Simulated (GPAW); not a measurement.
Crystal: CrN.

```
CELL_PARAMETERS angstrom
0.00000 2.19986 2.19986
2.19986 0.00000 2.19986
2.19986 2.19986 0.00000
ATOMIC_POSITIONS crystal
Cr 0.75000 0.75000 0.75000
N 0.00000 0.00000 0.00000
```

The cell comes from a database or a generator and needn't be the stable form of this composition.

- Program: GPAW 26.7.0
- Task: relaxation of cell and atoms
- Functional: PBEsol
- Potentials or basis: PAW data sets generated in the run's folder for this functional
- Cutoff: 800 eV
- Basis: pw
- k mesh: 10 × 10 × 10
- Occupations: fermi-dirac, width 0.05 eV
- Spin: collinear spin, ferromagnetic start
- Starting moments: [3.0, 0.0] μB

At the start: pressure -5.5 GPa; volume 10.65 Å³/atom.

**Question.** How do energy, volume and symmetry change on relaxing?

**Answer.** Over 3 steps the energy falls by 2.9 meV/atom and the volume is 10.38 Å³/atom (-2.5 %); space group F-43m (No. 216, to 0.05 Å); moment 1.82 μB per cell.

Step by step:
```csv
step,energy change (eV),largest force (eV/Å),pressure (GPa),volume (Å³)
1,0.0000,0.0000,-5.51,21.29
2,-0.0037,0.0000,-3.84,21.13
3,-0.0058,0.0000,0.04,20.76
```

Final structure:
```
Cr N
1.0
     0.00000    2.18123    2.18123
     2.18123    0.00000    2.18123
     2.18123    2.18123    0.00000
Cr N
1 1
Direct
  0.75000 0.75000 0.75000
  0.00000 0.00000 0.00000
```

Caveat: each step starts from the last one's moments, so a moment once lost doesn't come back; the real-space grid changes only in steps as the cell moves; a cell with one magnetic atom can't hold antiferromagnetic order, which such compounds often take.

The PBEsol cell relaxation behind this (2 atoms in its input) took 99 s on one thread of Arm Neoverse V2. The host was shared with other jobs, which can slow a run.
